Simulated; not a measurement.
# Which way does GaS + SnSe ⇌ GaSe + SnS run?

Plane-wave DFT with scalar-relativistic PAW potentials, cutoff 420 eV, Γ-centred meshes chosen by cell and gap, Gaussian smearing with energies taken to zero width. Every cell was relaxed (cell and atoms) in a run of its own, within the symmetry of its start. Functional: PBE+D3(BJ).

Total energies hold large constants for each element; a whole number of eV per atom of each element is taken off below, which cancels in a balanced reaction.

```tsv
compound	lowest structure computed	structures tried	V (Å³/atom)	gap on mesh (eV)	E (eV per formula unit, common shift removed)
GaS	P6_3/mmc	3	21.52	1.54	-1.9112
SnSe	Pnma	4	26.25	0.57	-1.8793
GaSe	R3m	4	24.45	0.81	-1.8391
SnS	Pnma	6	23.75	0.84	-1.8570
```

Question: Work out the reaction energy at 0 K.

Answer: ΔE = E(GaSe) + E(SnS) − E(GaS) − E(SnSe) = 0.094 eV, or 9.1 kJ per mole of reaction (23.6 meV/atom). The left side is lower: Ga takes S and Sn takes Se. All four are computed as solids; where they are solids at ordinary conditions entropy changes little. A lower structure that wasn't tried would shift the value, and mixed crystals may lie lower than either side.

Cost: 4 timed runs behind this (PBE+D3(BJ) cell relaxation; inputs of 4 to 8 atoms) took 16 s to 3.3 min of wall time each, on 1 to 2 threads of various Arm Neoverse and Intel Xeon processors. The hosts were shared, so the times are rough. The program was a development build.
